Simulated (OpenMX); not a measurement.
## SiC (Moissanite 3C) under changes of volume

One of the cells (10.346 Å³/atom); the others are scaled copies at fixed shape and fractional positions:

```
CELL_PARAMETERS angstrom
0.00000 2.17900 2.17900
2.17900 0.00000 2.17900
2.17900 2.17900 0.00000
ATOMIC_POSITIONS crystal
Si 0.00000 0.00000 0.00000
C 0.75000 0.75000 0.75000
```

```yaml
Program: OpenMX 3.8.5
Functional: PBE
Potentials_or_basis: OpenMX 2013 PBE set, Si7.0-s2p2d1, C6.0-s2p2d1, fixed grid of 27 × 27 × 27 points
k_mesh: 11 × 11 × 11
Occupations: fermi-dirac, width 0.05 eV
Spin: no spin polarisation
```

```csv
volume (Å³/atom),energy over the lowest point (meV/atom),gap on the mesh (eV)
9.725,50.94,1.40
9.932,28.01,1.42
10.139,12.31,1.45
10.346,?,?
10.553,0.00,1.48
10.760,2.23,1.50
10.967,9.38,1.52
```

Question: What does the run at 10.346 Å³/atom give?

Answer: Energy over the lowest point 3.17 meV/atom; gap on the mesh 1.47 eV.

Worked out: A Birch-Murnaghan fit of order 3 (a polynomial in V^(-2/3)) to the other rows has its minimum at 10.57 Å³/atom with B0 = V·E''(V) = 212 GPa and B' = 3.9. It gives 3.18 meV/atom at 10.346 Å³/atom, against the run's 3.17. A straight line through the other rows of the gap, of slope 0.981 eV per unit of ln V, gives 1.46 eV, against the run's 1.47.

Energies are extrapolated to zero smearing.

Caveats: an odd mesh through Γ misses points on the zone boundary, where band edges often lie; the basis of atomic orbitals isn't converged, which shifts pressures, moduli and gaps.

Run times: 7 timed runs behind this (PBE single point; inputs of 2 atoms) took 57 to 93 s of wall time each (median 60 s), on one thread of Arm Neoverse V1 or Intel Xeon 6975P-C (Granite Rapids). Launch command: `openmx SiC.dat -nt 1 > SiC.std`. The hosts were shared, so the times are rough.
